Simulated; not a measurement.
SnPt: phonons with PBEsol

Crystal: SnPt.

```
CELL_PARAMETERS angstrom
4.10140 0.00000 0.00000
-2.05070 3.55192 0.00000
0.00000 0.00000 5.44050
ATOMIC_POSITIONS crystal
Pt 0.00000 0.00000 0.50000
Pt 0.00000 0.00000 0.00000
Sn 0.66667 0.33333 0.75000
Sn 0.33333 0.66667 0.25000
```

| Item | Value |
| --- | --- |
| Program | unnamed code |
| Task | phonons |
| Functional | PBEsol |
| Potentials or basis | built-in PAW |
| Cutoff | 420 eV (not typed: the program's choice for these potentials) |
| k mesh | 6 × 6 × 4 |
| Occupations | fermi-dirac, width 0.05 eV |
| Spin | no spin polarisation |

| Property | Result |
| --- | --- |
| Band gap on the k mesh | none (metal or under the smearing width) |
| Highest phonon frequency at Γ | 192 cm⁻¹ |

Levels at points of the mesh, in eV from the Fermi level:
```csv
k point,band 28,band 29,band 30,band 31,band 32,band 33,band 34,band 35,band 36,band 37
"(0.00, 0.00, 0.00)",-3.25,-1.93,-1.93,1.26,1.81,1.81,3.81,4.85,5.37,5.37
"(0.00, 0.00, -0.50)",-3.39,-3.39,-3.39,1.05,1.05,4.14,4.14,4.14,4.14,6.27
"(0.00, -0.50, 0.00)",-2.35,-2.09,-2.00,-1.91,-1.82,-1.47,1.11,2.70,5.21,5.78
"(0.00, -0.50, -0.50)",-3.01,-2.97,-2.97,-2.59,-2.59,1.69,1.69,3.50,3.50,5.75
"(-0.50, 0.00, 0.00)",-2.35,-2.09,-2.00,-1.91,-1.82,-1.47,1.11,2.70,5.21,5.78
"(-0.50, 0.00, -0.50)",-3.01,-2.97,-2.97,-2.59,-2.59,1.69,1.69,3.50,3.50,5.75
```

Phonon frequencies in cm⁻¹ (negative: imaginary):
| q point | frequencies |
| --- | --- |
| (0.000, 0.000, 0.000) | 0 0 0 80 80 125 140 143 143 169 169 192 |

Wall time 34 s on 2 threads of Arm Neoverse V2, on a shared host, peak memory 0.78 GiB.

 Spin-orbit coupling is left out, which matters for the levels of Pt.
